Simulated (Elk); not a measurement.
# MgSe under changes of volume

One of the cells (20.651 Å³/atom); the others are scaled copies at fixed shape and fractional positions:

```xyz
2
Lattice="0.0000 2.7436 2.7436 2.7436 0.0000 2.7436 2.7436 2.7436 0.0000" Properties=species:S:1:pos:R:3 pbc="T T T"
Se    2.7436    2.7436    2.7436
Mg    0.0000    0.0000    0.0000
```

- Program: Elk 11.2.3 (patched build)
- Functional: PBEsol
- Potentials or basis: APW+lo converged
- rgkmax: 10
- k mesh: 8 × 8 × 8
- Occupations: fermi-dirac, width 0.05 eV
- Spin: no spin polarisation

| volume (Å³/atom) | energy over the lowest point (meV/atom) | gap on the mesh (eV) |
| --- | --- | --- |
| 19.031 | ? | ? |
| 19.436 | 5.19 | 1.84 |
| 19.841 | 0.00 | 1.80 |
| 20.651 | 0.14 | 1.74 |
| 21.056 | 4.80 | 1.71 |
| 21.461 | 12.12 | 1.68 |

**Question.** What does the run at 19.031 Å³/atom give?

**Answer.** Energy over the lowest point 14.38 meV/atom; gap on the mesh 1.87 eV.

Worked out: A Birch-Murnaghan fit of order 3 (a polynomial in V^(-2/3)) to the other rows has its minimum at 20.23 Å³/atom with B0 = V·E''(V) = 65 GPa and B' = 4.1. It gives 14.40 meV/atom at 19.031 Å³/atom, against the run's 14.38. A straight line through the other rows of the gap, of slope -1.59 eV per unit of ln V, extrapolates to 1.87 eV, against the run's 1.87.

Energies are extrapolated to zero smearing.

A mesh can miss the band edges. Spin-orbit coupling on Se is left out.

Timing: 6 timed runs behind this (PBEsol equation of state; inputs of 2 atoms) took 18 to 21 s of wall time each (median 19 s), on 4 threads of Intel Xeon Platinum 8375C (Ice Lake). Launch command: `OMP_NUM_THREADS=4 elk`. The hosts were shared with other jobs, which can slow a run.
